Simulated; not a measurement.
Zn4InGaO7: In-115 NMR of the central transition

Cell: a Materials Project structure (computed, not necessarily an observed phase).

```cif
data_Zn4InGaO7
_symmetry_space_group_name_H-M 'P6_3/mmc'
_symmetry_Int_Tables_number 194
_cell_length_a 3.3278
_cell_length_b 3.3278
_cell_length_c 33.3961
_cell_angle_alpha 90.000
_cell_angle_beta 90.000
_cell_angle_gamma 120.000
loop_
_atom_site_label
_atom_site_type_symbol
_atom_site_symmetry_multiplicity
_atom_site_Wyckoff_symbol
_atom_site_fract_x
_atom_site_fract_y
_atom_site_fract_z
Zn1 Zn 4 f 0.3333 0.6667 0.9078
Zn5 Zn 4 e 0.0000 0.0000 0.8289
In In 2 a 0.0000 0.0000 0.0000
Ga Ga 2 d 0.3333 0.6667 0.7500
O13 O 4 f 0.3333 0.6667 0.9672
O17 O 4 e 0.0000 0.0000 0.8889
O21 O 4 f 0.3333 0.6667 0.8100
O25 O 2 b 0.0000 0.0000 0.7500
```

One atom of each set is listed.

All values are calculated (DFT, r2SCAN, plane waves and PAW, scalar-relativistic, 500 eV cutoff, Γ-centred 8×8×1 k-points, Fermi–Dirac smearing 0.02 eV), not measured.

In-115 has I = 9/2 and Q = 772.0 mb (Pyykkö 2018); at 14.1 T its Larmor frequency is ν₀ = 132.3 MHz (from the bare nuclear moment; shielding lowers the observed one by a per cent or two). Only the quadrupole interaction is simulated: positions count from each site's isotropic chemical shift, and shift anisotropy, dipolar and J coupling are left out.

Simulated pattern of one In site (static powder, Gaussian broadening 20 kHz):

```json
{"offset (kHz)": "-621.8", "height": "0"}
{"offset (kHz)": "-596.2", "height": "0"}
{"offset (kHz)": "-570.7", "height": "66"}
{"offset (kHz)": "-545.1", "height": "100"}
{"offset (kHz)": "-519.6", "height": "60"}
{"offset (kHz)": "-494.0", "height": "48"}
{"offset (kHz)": "-468.4", "height": "41"}
{"offset (kHz)": "-442.9", "height": "36"}
{"offset (kHz)": "-417.3", "height": "34"}
{"offset (kHz)": "-391.8", "height": "32"}
{"offset (kHz)": "-366.2", "height": "30"}
{"offset (kHz)": "-340.7", "height": "28"}
{"offset (kHz)": "-315.1", "height": "28"}
{"offset (kHz)": "-289.5", "height": "26"}
{"offset (kHz)": "-264.0", "height": "26"}
{"offset (kHz)": "-238.4", "height": "25"}
{"offset (kHz)": "-212.9", "height": "25"}
{"offset (kHz)": "-187.3", "height": "24"}
{"offset (kHz)": "-161.7", "height": "24"}
{"offset (kHz)": "-136.2", "height": "24"}
{"offset (kHz)": "-110.6", "height": "23"}
{"offset (kHz)": "-85.1", "height": "24"}
{"offset (kHz)": "-59.5", "height": "23"}
{"offset (kHz)": "-33.9", "height": "24"}
{"offset (kHz)": "-8.4", "height": "23"}
{"offset (kHz)": "17.2", "height": "18"}
{"offset (kHz)": "42.7", "height": "19"}
{"offset (kHz)": "68.3", "height": "19"}
{"offset (kHz)": "93.9", "height": "20"}
{"offset (kHz)": "119.4", "height": "21"}
{"offset (kHz)": "145.0", "height": "22"}
{"offset (kHz)": "170.5", "height": "24"}
{"offset (kHz)": "196.1", "height": "26"}
{"offset (kHz)": "221.7", "height": "29"}
{"offset (kHz)": "247.2", "height": "33"}
{"offset (kHz)": "272.8", "height": "42"}
{"offset (kHz)": "298.3", "height": "71"}
{"offset (kHz)": "323.9", "height": "47"}
{"offset (kHz)": "349.5", "height": "0"}
{"offset (kHz)": "375.0", "height": "0"}
```

(1) Which |C_Q| and η does the pattern imply?

## Answers

(1) The pattern spans 881 kHz before broadening and its centre of gravity is at -169 kHz, which fixes P_Q; the places of the horns and steps fix η. That gives P_Q = 127 MHz, |C_Q| = 127 MHz and η = 0.00. The sign of C_Q can't be read from the pattern.

An axis of threefold or higher order runs through In, so V_zz lies along it and η is zero.

At this cell the r2SCAN pressure is -7 GPa, so with r2SCAN the cell would shrink if it were relaxed. The entry's cell may itself be off. Without spin–orbit coupling (the program notes it for In) the gradients can shift by some per cent, and by up to a factor of two, as the program warns.

Timing: the run behind this (26 atoms in its input) took 1.8 min (wall time) on one thread of Intel Xeon Platinum 8259CL (Skylake/Cascade Lake). Launch command: `dft run input.yaml --threads 1 --pin off --max-ram 2560MiB --backend cpu --events-out ev --progress --plain --runs-dir out`. The host was shared with other jobs. The program was a development build.
